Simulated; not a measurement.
Crystal: Te2W.

```
W Te
1.0
     3.49600    0.00000    0.00000
     0.00000    6.28200    0.00000
     0.00000    0.00000   14.07000
W Te
4 8
Direct
  0.00000 0.90050 0.50000
  0.50000 0.09950 0.00000
  0.50000 0.54140 0.51490
  0.00000 0.45860 0.01490
  0.50000 0.80020 0.36000
  0.00000 0.19980 0.86000
  0.00000 0.85170 0.11070
  0.50000 0.14830 0.61070
  0.50000 0.35590 0.15510
  0.00000 0.64410 0.65510
  0.00000 0.29410 0.40350
  0.50000 0.70590 0.90350
```

```yaml
Program: an electronic-structure code
Task: relaxation of cell and atoms
Functional: revPBE
Dispersion: D4
Potentials_or_basis: built-in PAW
Cutoff: "420 eV (not typed: the program's choice for these potentials)"
k_mesh: 8 × 5 × 2
Occupations: fermi-dirac, width 0.05 eV
Spin: no spin polarisation
```

At the start: volume 25.75 Å³/atom.

Question: How do energy, volume and symmetry change on relaxing?

Answer: It ends after 6 steps and the volume is 24.23 Å³/atom (-5.9 %); space group Pmn2_1 (No. 31, to 0.05 Å).

The path:
| step | energy change (eV) | largest force (eV/Å) | volume (Å³) |
| --- | --- | --- | --- |
| 1 | 0.0000 | 0.2897 | 309.00 |
| 2 | -0.1247 | 0.0464 | 297.69 |
| 3 | -0.1597 | 0.0933 | 292.71 |
| 4 | -0.1628 | 0.0205 | 291.51 |
| 5 | -0.1639 | 0.0097 | 290.76 |
| 6 | -0.1601 | 0.0097 | 290.76 |

Final structure:
```
W Te
1.0
     3.48673    0.00000    0.00000
     0.00000    6.25933    0.00000
     0.00000    0.00000   13.32268
W Te
4 8
Direct
  0.00000 0.89341 0.49953
  0.50000 0.10659 0.99953
  0.50000 0.53766 0.51532
  0.00000 0.46234 0.01532
  0.50000 0.79673 0.35040
  0.00000 0.20327 0.85040
  0.00000 0.85771 0.11496
  0.50000 0.14229 0.61496
  0.50000 0.36098 0.16452
  0.00000 0.63902 0.66452
  0.00000 0.28838 0.39948
  0.50000 0.71162 0.89948
```

Caveat: the plane-wave basis is chosen anew once the cell has moved, so the energies of steps on either side of that aren't comparable; the PAW data sets come from PBE, with cores solved anew for the run's functional, which leaves a small shift of forces and pressure.

Timing: the revPBE+D4 cell relaxation behind this (12 atoms in its input) took 4.6 min (wall time) on 4 threads of Intel Xeon at 2.5 GHz (Skylake/Cascade Lake), with a peak memory of 1.5 GiB. Command: `dft run input.yaml --threads 4 --pin off --max-ram 11264MiB --backend cpu --events-out ev --progress --plain --runs-dir out`. The host was shared, and the program was a development build.
